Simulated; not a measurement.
MgO with boron replacing Mg — gradients around a point defect

Defect: boron replacing Mg, cell charge +1, 54 atoms; a supercell of MgO (rock salt type, Fm-3m) built from a measured structure from the Crystallography Open Database (COD) (the entry's cell lengths or inner coordinates differ somewhat from later room-temperature determinations), with all atoms left at the host's positions.

Space group Fm-3m (No. 225); a = 12.6510 Å.

```csv
site,Wyckoff,site symmetry,x,y,z
B,4a,m-3m,0.0000,0.0000,0.0000
Mg2,48h,m.m2,0.1667,0.1667,0.0000
Mg5,32f,.3m,0.3333,0.1667,0.1667
Mg15,24e,4m.m,0.5000,0.5000,0.3333
O28,32f,.3m,0.1667,0.1667,0.1667
O30,24e,4m.m,0.5000,0.5000,0.1667
O32,48i,m.m2,0.5000,0.3333,0.3333
O41,4b,m-3m,0.5000,0.5000,0.5000
```

One atom of each set is listed; the run and its k-mesh use a cell of 54 atoms with edges of 8.95, 8.95, 8.95 Å.

Method: Kohn–Sham DFT, PBE, plane waves and PAW, scalar-relativistic, 420 eV cutoff, Γ-centred 3×3×3 k-points, Fermi–Dirac smearing 0.01 eV, cell charge +1.

Conventions: |V_zz| ≥ |V_yy| ≥ |V_xx|, η = (V_xx − V_yy)/V_zz, C_Q = eQV_zz/h.

Moments used: Q(11B) = 40.59 mb; Q(17O) = -25.58 mb; Q(25Mg) = 199.4 mb.

Q: What gradients do the nuclei at and around the defect feel?

A: The run is not spin-polarised.

| site | atoms alike | distance (Å) | V_zz (10²¹ V/m²) | η | C_Q (MHz) |
| --- | --- | --- | --- | --- | --- |
| B | 1 | 0.00 | 0.00 | – | 0 |
| O30 | 6 | 2.11 | 8.79 | 0.00 | -5.44 |
| Mg2 | 12 | 2.98 | -0.28 | 0.03 | -1.37 |
| O28 | 8 | 3.65 | 0.17 | 0.00 | -0.107 |
| Mg15 | 6 | 4.22 | 0.58 | 0.00 | 2.79 |
| O32 | 12 | 4.71 | 0.76 | 0.00 | -0.471 |
| Mg5 | 8 | 5.16 | 0.006 | 0.00 | 0.028 |
| O41 | 1 | 6.33 | 0.00 | – | 0 |

In the pure host every site is cubic and has no gradient, so all of these come from the defect and its images; values under about 0.05 can also be numerical noise.

The impurity has 6 O at 2.11 Å, 12 Mg at 2.98 Å.

The defect repeats with the cell of 54 atoms, so it feels its images. O32, Mg5 and O41 lie about as near to a second image as to the first, so V_zz and η there (zeros too) aren't those beside a lone defect. At the host's positions B stands 2.11 Å from its nearest O, well beyond a usual B–O bond, so it would move far on relaxing. A uniform background compensates the cell's charge. The neighbours have not yet relaxed around the defect (largest force 2.2 eV/Å), and relaxing can change the values around it severalfold.

Run time: the run behind this (54 atoms in its input) needed 38 s on one thread of Intel Xeon 6975P-C (Granite Rapids). The command was `dft run input.yaml --threads 1 --pin off --max-ram 3072MiB --backend cpu --events-out ev --progress --plain --runs-dir out`. The machine was shared with other jobs. The program was a development build.
